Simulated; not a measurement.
Bicrystals of relaxed bulk InP (F-43m, 26.46 Å³/atom, gap on the mesh 0.44 eV): one grain is mirrored in the boundary plane and shifted (fractions of the plane's cell), where said the two species change places in it, close atoms are joined, tilt boundaries are opened by 0.15 Å, then atoms and the cell's height are relaxed. Energies are the mean of the cell's two boundaries over the bulk on a matched mesh; other shifts may lie lower.

All numbers below come from DFT PBE, scalar-relativistic, plane waves, PAW.

Cutoff 420 eV; k points 6×6×1 on the computed 24-atom cell (Γ-centred); Gaussian smearing, width 0.05 eV; no spin polarisation.

Start (Σ3 (111), mirror between the next planes, shift [0, 0], species swapped):

```
CELL_PARAMETERS angstrom
4.21440 0.00000 0.00000
-2.10720 3.64978 0.00000
0.00000 0.00000 41.29257
ATOMIC_POSITIONS crystal
P 0.66667 0.33333 0.05217
In 0.33333 0.66667 0.03133
In 0.66667 0.33333 0.11467
P 0.00000 0.00000 0.13550
In 0.00000 0.00000 0.19800
P 0.66667 0.33333 0.30217
P 0.33333 0.66667 0.21883
In 0.33333 0.66667 0.28133
In 0.66667 0.33333 0.36467
P 0.00000 0.00000 0.38550
In 0.00000 0.00000 0.44800
P 0.33333 0.66667 0.46883
In 0.66667 0.33333 0.94783
P 0.33333 0.66667 0.96867
P 0.66667 0.33333 0.88533
In 0.00000 0.00000 0.86450
P 0.00000 0.00000 0.80200
In 0.66667 0.33333 0.69783
In 0.33333 0.66667 0.78117
P 0.33333 0.66667 0.71867
P 0.66667 0.33333 0.63533
In 0.00000 0.00000 0.61450
P 0.00000 0.00000 0.55200
In 0.33333 0.66667 0.53117
```

Relax it.

The free energy falls by 0 meV/atom.

| Quantity | Value |
| --- | --- |
| boundary energy (mJ/m²) | 11 |
| excess width (Å) | -0.01 |
| gap on the mesh (eV) | 0.45 |

Relaxed structure:
```yaml
crystal:
  lattice:
    - [4.21440, 0.00000, 0.00000]
    - [-2.10720, 3.64978, 0.00000]
    - [0.00000, 0.00000, 41.28127]
  atoms:
    - { symbol: P, position: [0.66667, 0.33333, 0.05218] }
    - { symbol: In, position: [0.33333, 0.66667, 0.03127] }
    - { symbol: In, position: [0.66667, 0.33333, 0.11466] }
    - { symbol: P, position: [0.00000, 0.00000, 0.13545] }
    - { symbol: In, position: [0.00000, 0.00000, 0.19795] }
    - { symbol: P, position: [0.66667, 0.33333, 0.30206] }
    - { symbol: P, position: [0.33333, 0.66667, 0.21876] }
    - { symbol: In, position: [0.33333, 0.66667, 0.28125] }
    - { symbol: In, position: [0.66667, 0.33333, 0.36456] }
    - { symbol: P, position: [0.00000, 0.00000, 0.38536] }
    - { symbol: In, position: [0.00000, 0.00000, 0.44783] }
    - { symbol: P, position: [0.33333, 0.66667, 0.46860] }
    - { symbol: In, position: [0.66667, 0.33333, 0.94784] }
    - { symbol: P, position: [0.33333, 0.66667, 0.96861] }
    - { symbol: P, position: [0.66667, 0.33333, 0.88537] }
    - { symbol: In, position: [0.00000, 0.00000, 0.86457] }
    - { symbol: P, position: [0.00000, 0.00000, 0.80207] }
    - { symbol: In, position: [0.66667, 0.33333, 0.69797] }
    - { symbol: In, position: [0.33333, 0.66667, 0.78127] }
    - { symbol: P, position: [0.33333, 0.66667, 0.71877] }
    - { symbol: P, position: [0.66667, 0.33333, 0.63547] }
    - { symbol: In, position: [0.00000, 0.00000, 0.61467] }
    - { symbol: P, position: [0.00000, 0.00000, 0.55218] }
    - { symbol: In, position: [0.33333, 0.66667, 0.53128] }
```

Time: 82 s on 2 threads of Intel(R) Xeon(R) 6975P-C (Granite Rapids), on a shared host, peak memory 1.5 GiB.